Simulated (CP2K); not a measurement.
## Ta2Mo3 in CP2K: the effect of functional

Slab: Ta2Mo3, a slab with vacuum.

```
Mo Ta
1.0
     2.83148    0.00000    0.00000
    -1.00122    2.64855    0.00000
     0.00000    0.00000   23.91998
Mo Ta
3 2
Cartesian
  0.0000 0.0000 7.5000
  0.0000 0.0000 11.9600
  0.0000 0.0000 16.4200
  0.9151 1.3243 9.7300
  0.9151 1.3243 14.1900
```

Alike in all runs:

```yaml
Program: CP2K 2026.2
Task: work function
Potentials_or_basis: POTENTIAL_UZH Mo GTH-PBE-q14, Ta GTH-PBE-q13; DZVP-MOLOPT-PBE-GTH basis
Density_cutoff: 9184 eV
k_mesh: 8 × 8 × 1
Occupations: fermi-dirac, width 0.05 eV
Spin: no spin polarisation
```

```csv
functional,largest force (eV/Å),work function (eV)
PBE,0.59,3.94
LDA,0.85,4.27
PBEsol,0.68,4.08
rev-vdW-DF2,0.57,4.11
vdW-DF2,0.57,4.10
vdW-DF-cx,0.62,4.08
HLE17,?,?
```

Q: What does the run with functional HLE17 give?

A: Largest force 1.81 eV/Å; work function 4.80 eV.

Caveats: the potentials were made for another functional, which shifts forces and pressure (some runs); the potentials were made for a functional far from this one (some runs).

Time and hardware: 7 timed runs behind this took 39 to 97 s of wall time each (median 41 s), on 4 MPI ranks of Arm Neoverse V2. Launch command: `OMP_NUM_THREADS=1 mpirun -n 4 cp2k.psmp -i ta2mo3_workfunction.inp -o ta2mo3_workfunction.out`. The hosts were shared with other jobs.
